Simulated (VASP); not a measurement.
# BaS3 (P-42_1m) in VASP: single point with PBE

Aim: the single point of BaS3 with PBE.

Program: VASP 6.6.1. These are calculated values, not measurements. Logs are shortened: lines on timing, memory, paths and dates and some standing lists are left out, and cuts for length are marked.

## 1. The crystal as given

It takes space group P-42_1m (No. 113, tetragonal). The conventional cell has a = 6.952 Å, b = 6.952 Å, c = 4.216 Å, α = 90.00°, β = 90.00°, γ = 90.00°. Around Ba (site symmetry -4) lie 12 S at 3.25 to 3.59 Å. S (site symmetry m) has 1 S at 2.07 Å as nearest neighbours. S (site symmetry 2mm) has 2 S at 2.07 Å as nearest neighbours.

The cell comes from a database or a generator and needn't be the stable form of this composition.

## 2. Single point, PBE

Contents of INCAR:

```
PREC = Accurate
ENCUT = 520
EDIFF = 1E-6
ISMEAR = 0
SIGMA = 0.1
LREAL = False
LASPH = True
NELM = 100
ALGO = Fast
ISIF = 2
LWAVE = False
LCHARG = False
GGA = PE
NBANDS = 38
```

Contents of KPOINTS:

```
Automatic mesh
0
Gamma
  4 4 4
```

Contents of POSCAR:

```
BaS3
1.0
    6.9519550500      0.0000000000      0.0000000000
    0.0000000000      6.9519550500      0.0000000000
    0.0000000000      0.0000000000      4.2160114900
Ba S
2 6
Direct
    0.5000000000      0.5000000000      0.0000000000
    0.0000000000      0.0000000000      0.0000000000
    0.6778791300      0.8221208700      0.4751871600
    0.8221208700      0.3221208700      0.5248128400
    0.5000000000      0.0000000000      0.2115096000
    0.0000000000      0.5000000000      0.7884904000
    0.3221208700      0.1778791300      0.4751871600
    0.1778791300      0.6778791300      0.5248128400
```

Potentials or basis: VASP PAW PBE potentials, release 64 (Ba_sv, S).

On the command line:

```bash
cat potpaw_PBE.64/Ba_sv/POTCAR potpaw_PBE.64/S/POTCAR > POTCAR
mpirun -np 1 vasp_std > vasp.out
```

OUTCAR:

```text
PREC = Accurate
   ENCUT = 520
   EDIFF = 1E-6
   ISMEAR = 0
   LREAL = False
   LASPH = True
   NELM = 100
   ISIF = 2
   GGA = PE

 ion  position               nearest neighbor table
   1  0.500  0.500  0.000-   3 3.25   4 3.25   7 3.25   8 3.25   4 3.38   8 3.38   3 3.38   7 3.38
                             5 3.59   6 3.59   5 3.59   6 3.59
   2  0.000  0.000  0.000-   3 3.25   4 3.25   7 3.25   8 3.25   4 3.38   8 3.38   3 3.38   7 3.38
                             5 3.59   6 3.59   6 3.59   5 3.59
   3  0.678  0.822  0.475-   5 2.07   2 3.25   1 3.25   2 3.38   1 3.38
   4  0.822  0.322  0.525-   6 2.07   2 3.25   1 3.25   1 3.38   2 3.38
   5  0.500  0.000  0.212-   3 2.07   7 2.07   1 3.59   2 3.59   1 3.59   2 3.59
   6  0.000  0.500  0.788-   4 2.07   8 2.07   1 3.59   2 3.59   2 3.59   1 3.59
   7  0.322  0.178  0.475-   5 2.07   2 3.25   1 3.25   2 3.38   1 3.38
   8  0.178  0.678  0.525-   6 2.07   2 3.25   1 3.25   1 3.38   2 3.38

  LATTYP: Found a simple tetragonal cell.
 ALAT       =     6.9519550500
 C/A-ratio  =     0.6064497626

  Lattice vectors:

 A1 = (   6.9519550500,   0.0000000000,   0.0000000000)
 A2 = (   0.0000000000,   6.9519550500,   0.0000000000)
 A3 = (   0.0000000000,   0.0000000000,   4.2160114900)

Analysis of symmetry for initial positions (statically):
=====================================================================
 Subroutine PRICEL returns:
 Original cell was already a primitive cell.

 Routine SETGRP: Setting up the symmetry group for a
 simple tetragonal supercell.

 Subroutine GETGRP returns: Found  8 space group operations
 (whereof  4 operations were pure point group operations)
 out of a pool of 16 trial point group operations.

The static configuration has the point symmetry S_4 .
 The point group associated with its full space group is D_2d.

Analysis of symmetry for dynamics (positions and initial velocities):
=====================================================================
 Subroutine PRICEL returns:
 Original cell was already a primitive cell.

 Routine SETGRP: Setting up the symmetry group for a
 simple tetragonal supercell.

 Subroutine GETGRP returns: Found  8 space group operations
 (whereof  4 operations were pure point group operations)
 out of a pool of 16 trial point group operations.

The dynamic configuration has the point symmetry S_4 .
 The point group associated with its full space group is D_2d.

 Subroutine INISYM returns: Found  8 space group operations
 (whereof  4 operations are pure point group operations),
[... 108 lines left out ...]
   ISYM   =      2    0-nonsym 1-usesym 2-fastsym
   POTIM  = 0.5000    time-step for ionic-motion
   TEBEG  =    0.0;   TEEND  =   0.0 temperature during run
   PSTRESS=    0.0 pullay stress
   NELECT =      56.0000    total number of electrons
   NUPDOWN=      -1.0000    fix difference up-down
   EMIN   =  10.00;   EMAX   =-10.00  energy-range for DOS
   EFERMI =   0.00;   METHOD = LEGACY
   ISMEAR =     0;   SIGMA  =   0.10  broadening in eV -4-tet -1-fermi 0-gaus
   EFERMI_NEDOS =   21; number of points for ismear=-14 and -15
   IALGO  =     68    algorithm
   IMIX   =      4    mixing-type and parameters
     AMIX     =   0.40;   BMIX     =  1.00
     AMIX_MAG =   1.60;   BMIX_MAG =  1.00
  volume/ion in A,a.u.               =      25.47       171.88
  Fermi-wavevector in a.u.,A,eV,Ry     =   1.064385  2.011397 15.414264  1.132916
  Thomas-Fermi vector in A             =   2.199902
   LORBIT       =      0    0 simple, 1 ext, 2 COOP (PROOUT), +10 PAW based schemes
   GGA     = PE    functional components
   LHFCALC =     F    Hartree Fock is set to
   AEXX    =    0.0000 exact exchange contribution
   IVDW    =     0    specifies the selected vdW correction
   LEPSILON=     F    determine dielectric tensor
   LRPA    =     F    only Hartree local field effects (RPA)
 non-spin polarized calculation
 RMM-DIIS sequential band-by-band and
 Gauss-broadening in eV      SIGMA  =   0.10
  energy-cutoff  :      520.00
  volume of cell :      203.76
 maximum number of plane-waves:      5524
 NGX is ok and might be reduce to    54
   NGX = 25   NGY = 25   NGZ = 15

 number of electron      55.9999993 magnetization

 Free energy of the ion-electron system (eV)
  ---------------------------------------------------
  ext. energy  EPLUGINS =         0.00000000
  ---------------------------------------------------
  free energy    TOTEN  =       -37.06260395 eV

  energy without entropy =      -37.06260395  energy(sigma->0) =      -37.06260395

 E-fermi :   3.9516     XC(G=0):  -9.1759

 val. band max:        3.5275074775   @ k =   0.0000   0.0000   0.0000
 cond. band min:       4.9774317155   @ k =   0.0000   0.0000   0.0000
 fundamental gap:      1.4499242380
 Fermi energy:         3.9516209803

 k-point     1 :       0.0000    0.0000    0.0000
  band No.  band energies     occupation
      1     -23.6051      2.00000
      2     -23.5926      2.00000
      3     -12.1800      2.00000
      4     -11.9369      2.00000
      5      -9.9727      2.00000
      6      -9.9727      2.00000
[... 727 lines left out ...]
     37       9.1084      0.00000
     38       9.1315      0.00000

------------------------ aborting loop because EDIFF is reached ----------------------------------------

  FORCE on cell =-STRESS in cart. coord.  units (eV):
  Direction    XX          YY          ZZ          XY          YZ          ZX
  --------------------------------------------------------------------------------------
  -------------------------------------------------------------------------------------
  Total        1.0479146      1.0479146      0.9540622      0.0000000      0.0000000      0.0000000
  in kB        8.2398778      8.2398778      7.5019049      0.0000000      0.0000000      0.0000000
  external PRESSURE =       7.9938868 kB  Pullay stress =       0.0000000 kB

 VOLUME and BASIS-vectors are now :
 -----------------------------------------------------------------------------
  energy-cutoff  :      520.00
  volume of cell :      203.76
      direct lattice vectors                 reciprocal lattice vectors
     6.951955050  0.000000000  0.000000000     0.143844428  0.000000000  0.000000000
     0.000000000  6.951955050  0.000000000     0.000000000  0.143844428  0.000000000
     0.000000000  0.000000000  4.216011490     0.000000000  0.000000000  0.237191004

 POSITION                                       TOTAL-FORCE (eV/Angst)
 -----------------------------------------------------------------------------------
      3.47598      3.47598      0.00000         0.000000     -0.000000     -0.000000
      0.00000      0.00000      0.00000         0.000000      0.000000     -0.000000
      4.71259      5.71535      2.00339         0.115489     -0.115489      0.096515
      5.71535      2.23937      2.21262        -0.115489     -0.115489     -0.096515
      3.47598      0.00000      0.89173         0.000000      0.000000     -0.194218
      0.00000      3.47598      3.32428         0.000000      0.000000      0.194218
      2.23937      1.23661      2.00339        -0.115489      0.115489      0.096515
      1.23661      4.71259      2.21262         0.115489      0.115489     -0.096515
 -----------------------------------------------------------------------------------
    total drift:                               -0.000000     -0.000000      0.000000

  FREE ENERGIE OF THE ION-ELECTRON SYSTEM (eV)
  ---------------------------------------------------
  free  energy   TOTEN  =       -37.0626039496 eV

  energy  without entropy=      -37.0626039495  energy(sigma->0) =      -37.06260395
```

stdout:

```text
POSCAR found type information on POSCAR BaS
 POSCAR found :  2 types and       8 ions
 scaLAPACK will be used
 LDA part: xc-table for (Slater+PW92), standard interpolation
 POSCAR, INCAR and KPOINTS ok, starting setup
 FFT: planning ... GRIDC
 FFT: planning ... GRID_SOFT
 FFT: planning ... GRID
 WAVECAR not read
 entering main loop
WARNING in EDDRMM: call to ZHEGV failed, returncode =   8  4     33
```

It took 3.1 min on 1 thread of Intel Xeon Platinum 8559C (Emerald Rapids), shared host; peak memory 0.35 GiB.

What came out:

* Free energy: -37.0626 eV
* Pressure: 0.8 GPa
* Largest force: 0.194 eV/Å
* Band gap on the k mesh: 1.45 eV, direct

Forces in eV/Å, atoms in the order of the input:
```
Ba   0.000  0.000  0.000
Ba   0.000  0.000  0.000
S    0.115 -0.115  0.097
S   -0.115 -0.115 -0.097
S    0.000  0.000 -0.194
S    0.000  0.000  0.194
S   -0.115  0.115  0.097
S    0.115  0.115 -0.097
```

Caveat: spin-orbit coupling is left out, which moves the levels of the heavy elements. As with any semilocal functional, this PBE gap is likely too small.
